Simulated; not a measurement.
K2S under changes of volume

One of the cells (33.959 Å³/atom); the others are scaled copies at fixed shape and fractional positions:

```
K S
1.0
     0.00000    3.70694    3.70694
     3.70694    0.00000    3.70694
     3.70694    3.70694    0.00000
K S
2 1
Direct
  0.25000 0.25000 0.25000
  0.75000 0.75000 0.75000
  0.00000 0.00000 0.00000
```

The cell is a database's computed one.

| Property | Result |
| --- | --- |
| Program | unnamed code |
| Functional | r2SCAN |
| Potentials or basis | all-electron LAPW, scalar-relativistic |
| Cutoff | 119 eV (chosen from the basis error) |
| Basis error allowed | 0.002 eV/atom |
| k mesh | 6 × 6 × 6 |
| Occupations | fermi-dirac, width 0.05 eV |
| Spin | no spin polarisation |

| volume (Å³/atom) | energy over the lowest point (meV/atom) | pressure (GPa) | gap on the mesh (eV) |
| --- | --- | --- | --- |
| 31.921 | 7.63 | 1.3 | 2.90 |
| 32.601 | 3.06 | 0.8 | 2.85 |
| 33.280 | 0.59 | 0.4 | 2.80 |
| 33.959 | 0.00 | -0.1 | 2.75 |
| 34.638 | 1.08 | -0.4 | 2.70 |
| 35.317 | ? | ? | ? |
| 35.997 | 7.68 | -1.1 | 2.60 |

Task: What does the run at 35.317 Å³/atom give?

Result: Energy over the lowest point 3.71 meV/atom; pressure -0.8 GPa; gap on the mesh 2.65 eV.

Worked out: A Birch-Murnaghan fit of order 3 (a polynomial in V^(-2/3)) to the other rows has its minimum at 33.85 Å³/atom with B0 = V·E''(V) = 20 GPa and B' = 4.3. It gives 3.69 meV/atom at 35.317 Å³/atom, against the run's 3.71, and -dE/dV = -0.8 GPa, against -0.8. A straight line through the other rows of the gap, of slope -2.5 eV per unit of ln V, gives 2.65 eV, against the run's 2.65.

Energies are extrapolated to zero smearing.

A mesh can miss the band edges.

Timing: 7 timed runs behind this (r2SCAN single point; inputs of 3 atoms) took 2.6 to 2.7 s of wall time each (median 2.7 s), on 2 threads of Arm Neoverse V1. Launch command: `dft run input.yaml --threads 2 --pin off --max-ram 6144MiB --backend cpu --events-out ev --progress --plain --runs-dir out`. The hosts were shared, so the times are rough. The program was a development build.
